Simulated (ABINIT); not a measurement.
# GdAlO3 (Pm-3m) in ABINIT: Hubbard U by linear response with PBE+U

Aim: the Hubbard U by linear response of GdAlO3 with PBE+U.

Program: ABINIT 10.8.3 (patched build). These are calculated values, not measurements. Logs are shortened: lines on timing, memory, paths and dates and some standing lists are left out, and cuts for length are marked. The log counts tension as positive stress, the text compression.

## 1. The crystal as given

It takes space group Pm-3m (No. 221, cubic). The conventional cell has a = 3.735 Å, b = 3.735 Å, c = 3.735 Å, α = 90.00°, β = 90.00°, γ = 90.00°. Gd (site symmetry m-3m) is surrounded by 12 O at 2.64 Å. Al (site symmetry m-3m) is surrounded by 6 O at 1.87 Å. Around O (site symmetry 4/mmm) lie 2 Al at 1.87 Å.

The cell comes from a database or a generator and needn't be the stable form of this composition.

## 2. Hubbard U by linear response, PBE+U, collinear spin, ferromagnetic start

Contents of run.abi:

```
# Datasets
ndtset 2

# Pseudopotentials
pp_dirpath "./"
pseudos "Gd.GGA_PBE-JTH.xml, Al.GGA_PBE-JTH.xml, O.GGA_PBE-JTH.xml"

# Structure
acell 3*1.0 Angstrom
rprim
     3.7353280000     0.0000000000     0.0000000000
     0.0000000000     3.7353280000     0.0000000000
     0.0000000000     0.0000000000     3.7353280000
ntypat 3
znucl 64 13 8
natom 5
typat 1 2 3 3 3
xred
            0.0            0.0            0.0
            1/2            1/2            1/2
            1/2            1/2            0.0
            1/2            0.0            1/2
            0.0            1/2            1/2

# Plane-wave basis
ecut 19.0
pawecutdg 38.0
pawxcdev 0

# k points
kptopt 2
ngkpt 4 4 4
nshiftk 1
shiftk 0.0 0.0 0.0

# Exchange and correlation
ixc 11

# Bands and occupations
nband 29
occopt 3
tsmear 0.00183747

# Spin
nsppol 2
spinat
     0.0000000000     0.0000000000     7.0000000000
     0.0000000000     0.0000000000     0.0000000000
     0.0000000000     0.0000000000     0.0000000000
     0.0000000000     0.0000000000     0.0000000000
     0.0000000000     0.0000000000     0.0000000000
nsym 1

# DFT+U
usepawu 1
lpawu 3 -1 -1
upawu 4.0 0.0 0.0 eV
jpawu 0.0 0.0 0.0 eV
dmatpuopt 2

# SCF cycle
nstep 120
tolvrs 1.0e-9

# Output
prteig 0
prtebands 0
prtden 0
prtwf 0

# Linear response
irdwfk 1
macro_uj 1
pawujat 1
pawujv1 -0.1 eV
pawujv2 0.1 eV
```

Contents of gs.abi:

```
# Pseudopotentials
pp_dirpath "./"
pseudos "Gd.GGA_PBE-JTH.xml, Al.GGA_PBE-JTH.xml, O.GGA_PBE-JTH.xml"

# Structure
acell 3*1.0 Angstrom
rprim
     3.7353280000     0.0000000000     0.0000000000
     0.0000000000     3.7353280000     0.0000000000
     0.0000000000     0.0000000000     3.7353280000
ntypat 3
znucl 64 13 8
natom 5
typat 1 2 3 3 3
xred
            0.0            0.0            0.0
            1/2            1/2            1/2
            1/2            1/2            0.0
            1/2            0.0            1/2
            0.0            1/2            1/2

# Plane-wave basis
ecut 19.0
pawecutdg 38.0
pawxcdev 0

# k points
kptopt 2
ngkpt 4 4 4
nshiftk 1
shiftk 0.0 0.0 0.0

# Exchange and correlation
ixc 11

# Bands and occupations
nband 29
occopt 3
tsmear 0.00183747

# Spin
nsppol 2
spinat
     0.0000000000     0.0000000000     7.0000000000
     0.0000000000     0.0000000000     0.0000000000
     0.0000000000     0.0000000000     0.0000000000
     0.0000000000     0.0000000000     0.0000000000
     0.0000000000     0.0000000000     0.0000000000
nsym 1

# DFT+U
usepawu 1
lpawu 3 -1 -1
upawu 4.0 0.0 0.0 eV
jpawu 0.0 0.0 0.0 eV
dmatpuopt 2

# SCF cycle
nstep 120
tolvrs 1.0e-9

# Output
prteig 0
prtebands 0
prtden 0
```

Potentials or basis: JTH PAW PBE v2.0.

Command:

```console
$ abinit gs.abi > log 2>&1
$ ln -s gso_WFK runi_DS1_WFK
$ ln -s gso_WFK runi_DS2_WFK
$ abinit run.abi > log 2>&1
$ lruj runo_DS1_LRUJ.nc runo_DS2_LRUJ.nc > lruj.log 2>&1
```

run.abo:

```text
.Version 10.8.3 of ABINIT
 DATASET    1 : space group P1 (#  1); Bravais aP (primitive triclinic)
================================================================================
 Values of the parameters that define the memory need for DATASET  1.
     intxc =       0    ionmov =       0      iscf =      17    lmnmax =      32
     lnmax =       8     mgfft =      30  mpssoang =       4    mqgrid =    3001
     natom =       5  nloc_mem =       2    nspden =       2   nspinor =       1
    nsppol =       2      nsym =       1    n1xccc =       1    ntypat =       3
    occopt =       3   xclevel =       2
       mpw =        1402          nfft =       27000          nkpt =          36
 PAW method is used; the additional fine FFT grid is defined by:
   mgfftf=        40    nfftf =     64000
================================================================================
================================================================================

 DATASET    2 : space group P1 (#  1); Bravais aP (primitive triclinic)
================================================================================
 Values of the parameters that define the memory need for DATASET  2.
     intxc =       0    ionmov =       0      iscf =      17    lmnmax =      32
     lnmax =       8     mgfft =      30  mpssoang =       4    mqgrid =    3001
     natom =       5  nloc_mem =       2    nspden =       2   nspinor =       1
    nsppol =       2      nsym =       1    n1xccc =       1    ntypat =       3
    occopt =       3   xclevel =       2
       mpw =        1402          nfft =       27000          nkpt =          36
 PAW method is used; the additional fine FFT grid is defined by:
   mgfftf=        40    nfftf =     64000
================================================================================
================================================================================

--------------------------------------------------------------------------------
------------- Echo of variables that govern the present computation ------------
--------------------------------------------------------------------------------
 -outvars: echo values of preprocessed input variables --------
            acell      1.8897261259E+00  1.8897261259E+00  1.8897261259E+00 Bohr
              amu      1.57250000E+02  2.69815390E+01  1.59994000E+01
         atvshift1      -0.00367   -0.00367   -0.00367   -0.00367   -0.00367
                        -0.00367   -0.00367   -0.00367   -0.00367   -0.00367
                        -0.00367   -0.00367   -0.00367   -0.00367    0.00000
                         0.00000    0.00000    0.00000    0.00000    0.00000
                         0.00000    0.00000    0.00000    0.00000    0.00000
                         0.00000    0.00000    0.00000    0.00000    0.00000
                         0.00000    0.00000    0.00000    0.00000    0.00000
                         0.00000    0.00000    0.00000    0.00000    0.00000
                         0.00000    0.00000    0.00000    0.00000    0.00000
                         0.00000    0.00000    0.00000    0.00000    0.00000
                         0.00000    0.00000    0.00000    0.00000    0.00000
                         0.00000    0.00000    0.00000    0.00000    0.00000
[... 665 lines left out ...]
Ewald energy        : -1.31150513603538E+02
psp_core            :  1.03378088860588E+01
local_psp           : -8.46180685002202E+01
PAW spherical_terms : -1.01585745835201E+01
internal            : -1.63415929388711E+02
'-kT*entropy'       : -1.60397266628642E-14
total_energy        : -1.63415929388711E+02
total_energy_eV     : -4.44677397334217E+03
...

--- !EnergyTermsDC
iteration_state     : {dtset: 2, }
comment             : '"Double-counting" decomposition of free energy'
band_energy         : -6.45230226660257E+00
Ewald energy        : -1.31150513603538E+02
psp_core            :  1.03378088860588E+01
xc_dc               : -2.79253191171312E+01
PAW spherical_terms : -8.19980963137369E+00
internal            : -1.63390135732587E+02
'-kT*entropy'       : -1.60397266628642E-14
total_energy_dc     : -1.63390135732587E+02
total_energy_dc_eV  : -4.44607209220269E+03
...

--- !EnergyTermsWithPAWCore
iteration_state     : {dtset: 2, }
comment             : 'Components of total free energy, including PAW core contributions'
Total energy        : -1.17405817974093E+04
Total energy DC     : -1.17405560037532E+04
Total energy (eV)   : -3.19477506041839E+05
Total energy DC (eV): -3.19476804160699E+05
...

 Cartesian components of stress tensor (hartree/bohr^3)
  sigma(1 1)= -4.02676666E-05  sigma(3 2)=  3.01848641E-13
  sigma(2 2)= -4.02676783E-05  sigma(3 1)=  2.42667314E-12
  sigma(3 3)= -4.02675965E-05  sigma(2 1)=  2.34621052E-12

-Cartesian components of stress tensor (GPa)         [Pressure=  1.1847E+00 GPa]
- sigma(1 1)= -1.18471565E+00  sigma(3 2)=  8.88069363E-09
- sigma(2 2)= -1.18471600E+00  sigma(3 1)=  7.13951888E-08
- sigma(3 3)= -1.18471359E+00  sigma(2 1)=  6.90278967E-08

== END DATASET(S) ==============================================================
================================================================================

 -outvars: echo values of variables after computation  --------
            acell      1.8897261259E+00  1.8897261259E+00  1.8897261259E+00 Bohr
           etotal1    -1.6344173325E+02
           etotal2    -1.6339013573E+02
            fcart1    -1.1678322785E-08 -2.4355687345E-09  8.8821567890E-10
                       5.0486416155E-10  7.1412538053E-10 -2.3784653184E-10
                       1.5721190509E-08  8.2056211035E-10 -6.8142064121E-11
                      -7.0692590933E-09  5.9027388575E-10 -2.6226424654E-10
                       2.5215272075E-09  3.1060735789E-10 -3.1996283640E-10
            fcart2    -1.3622772156E-08 -4.0745007928E-09  6.3369226509E-10
                       3.4705999391E-10  1.2541716835E-09 -3.7960094335E-10
                       1.7423160491E-08  7.6827572757E-10  8.4247186483E-10
                      -7.0057873678E-09  7.9890194764E-10 -6.7621758076E-10
                       2.8583390384E-09  1.2531514341E-09 -4.2034560581E-10
            rprim      3.7353280000E+00  0.0000000000E+00  0.0000000000E+00
                       0.0000000000E+00  3.7353280000E+00  0.0000000000E+00
                       0.0000000000E+00  0.0000000000E+00  3.7353280000E+00
           strten1    -3.7291630398E-05 -3.7291652714E-05 -3.7291573844E-05
                       8.7101414273E-12  2.3678939189E-13  2.1792179243E-12
           strten2    -4.0267666630E-05 -4.0267678251E-05 -4.0267596546E-05
                       3.0184864132E-13  2.4266731436E-12  2.3462105195E-12
           xangst      0.0000000000E+00  0.0000000000E+00  0.0000000000E+00
                       1.8676640000E+00  1.8676640000E+00  1.8676640000E+00
                       1.8676640000E+00  1.8676640000E+00  0.0000000000E+00
                       1.8676640000E+00  0.0000000000E+00  1.8676640000E+00
                       0.0000000000E+00  1.8676640000E+00  1.8676640000E+00
             xred      0.0000000000E+00  0.0000000000E+00  0.0000000000E+00
                       5.0000000000E-01  5.0000000000E-01  5.0000000000E-01
                       5.0000000000E-01  5.0000000000E-01  0.0000000000E+00
                       5.0000000000E-01  0.0000000000E+00  5.0000000000E-01
                       0.0000000000E+00  5.0000000000E-01  5.0000000000E-01
 Calculation completed.
```

gs.abo:

```text
.Version 10.8.3 of ABINIT
 Symmetries : space group P1 (#  1); Bravais aP (primitive triclinic)
================================================================================
 Values of the parameters that define the memory need of the present run
     intxc =       0    ionmov =       0      iscf =      17    lmnmax =      32
[... 407 lines left out ...]
                       0.0000000000E+00  1.8676640000E+00  1.8676640000E+00
             xred      0.0000000000E+00  0.0000000000E+00  0.0000000000E+00
                       5.0000000000E-01  5.0000000000E-01  5.0000000000E-01
                       5.0000000000E-01  5.0000000000E-01  0.0000000000E+00
                       5.0000000000E-01  0.0000000000E+00  5.0000000000E-01
                       0.0000000000E+00  5.0000000000E-01  5.0000000000E-01
 Calculation completed.
```

lruj.log:

```text
.Version 10.8.3 of LRUJ
--------------------------------------------------------|---------------------------------------
 Linear:        -0.0201367    -0.0171201     8.7502738  |    0.0000226    0.0000155    0.0767817
*************************************************************************************************
*************************************************************************************************
```

Run time: 7.9 min. Hardware: 1 thread of Arm Neoverse V1, shared host; peak memory 0.2 GiB.

Results:

```yaml
Free_energy: -4446.7740 eV
Pressure: 1.1 GPa
Band_gap_on_the_k_mesh: 2.63 eV, indirect (least direct gap 3.23 eV)
Net_moment: 7.00 μB per cell
Site_moments: Gd +6.98; Al +0.00; O -0.01 μB
Hubbard_U_from_linear_response: 8.75 eV
```

Eigenvalues of the final occupation matrices:
```
  site  spin  trace                         eigenvalues
atom 1     1   6.96  0.99 0.99 0.99 0.99 1.00 1.00 1.00
atom 1     2   0.06  0.00 0.00 0.00 0.00 0.02 0.02 0.02
```

Caveat: the k mesh is coarse (spacing up to 0.42 Å⁻¹), so the values aren't converged; the shifted atom has its images in every cell, so this scalar value isn't converged in cell size and belongs to these projectors alone; spin-orbit coupling is left out, which moves the levels of the heavy elements; a cell with one magnetic atom can't hold antiferromagnetic order, which such compounds often take. A k mesh can miss the band edges.
